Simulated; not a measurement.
## ZnS with Cs replacing Zn: what each run costs

ZnS with Cs replacing Zn, cell charge -1. Cell: 32 atoms, space group P3m1, a = 7.645 Å, b = 7.645 Å, c = 12.520 Å, α = 90.00°, β = 90.00°, γ = 120.00°.

All runs are DFT with the program on 1 thread of Arm Neoverse V2 (aarch64; 8 cores open to the job, memory cap 3.0 GiB, no GPU), a shared host.

(1) Rank the runs by wall time, shortest first.
A. single point, PBE, 420 eV, 3×3×2 k-points, smearing 0.01 eV
B. single point at relaxed positions, r2SCAN, 500 eV, 3×3×2 k-points, smearing 0.01 eV
C. relaxation of the ions, PBE, 420 eV, 3×3×2 k-points, smearing 0.01 eV

Answers

(1) A (1.9 min, 1.3 GiB), B (4 min, 2.4 GiB), C (10 min, 1.4 GiB).
